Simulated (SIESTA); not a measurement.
**MnAu in SIESTA: the effect of fixed moment**

MnAu:

```xyz
2
Lattice="3.1887 0.0000 0.0000 0.0000 3.1887 0.0000 0.0000 0.0000 3.3099" Properties=species:S:1:pos:R:3 pbc="T T T"
Au    0.0000    0.0000    0.0000
Mn    1.5944    1.5944    1.6549
```

The cell comes from a database or a generator and needn't be the stable form of this composition.

Alike in all runs:

* Program: SIESTA 5.4.2
* Task: single point
* Functional: PBE
* Potentials or basis: PseudoDojo 0.4 standard (PBE files)
* Basis: DZP (energy shift 0.003 Ry; two zetas on semicore shells)
* Grid cutoff: 800 Ry
* Energy shift: 0.003 Ry
* k mesh: 8 × 8 × 8
* Occupations: fermi-dirac, width 0.05 eV
* Spin: collinear spin, ferromagnetic start
* Starting moments: [0.0, 4.0] μB

| fixed moment | energy over the lowest run (meV/atom) | pressure (GPa) |
| --- | --- | --- |
| 2 | 622.5 | -13.1 |
| 3 | 274.3 | -7.6 |
| 4 | 0.0 | -1.5 |
| 5 | ? | ? |

Question: What does the run with fixed moment 5 give?

Answer: Energy over the lowest run 164.7 meV/atom; pressure 5.5 GPa.

Worked out: A straight line through the other rows of the energy over the lowest run, of slope -311 meV/atom per unit of fixed moment, extrapolates to -323.6 meV/atom, against the run's 164.7. A straight line through the other rows of the pressure, of slope 5.8 GPa per unit of fixed moment, extrapolates to 4.2 GPa, against the run's 5.5.

Caveats: short orbitals over semicore shells can move pressures by several GPa; the basis of atomic orbitals isn't converged, which shifts pressures, moduli and gaps; the total moment is fixed, so each spin has its own Fermi level; the moment is held away from its start (some runs).

Cost: 4 timed runs behind this (PBE single point; inputs of 2 atoms) took 1.9 to 3.2 min of wall time each, on one thread of Intel Xeon Platinum 8488C (Sapphire Rapids). Launch command of the longest: `siesta MnAu.fdf > MnAu.out 2>&1`. The hosts were shared, so the times are rough.
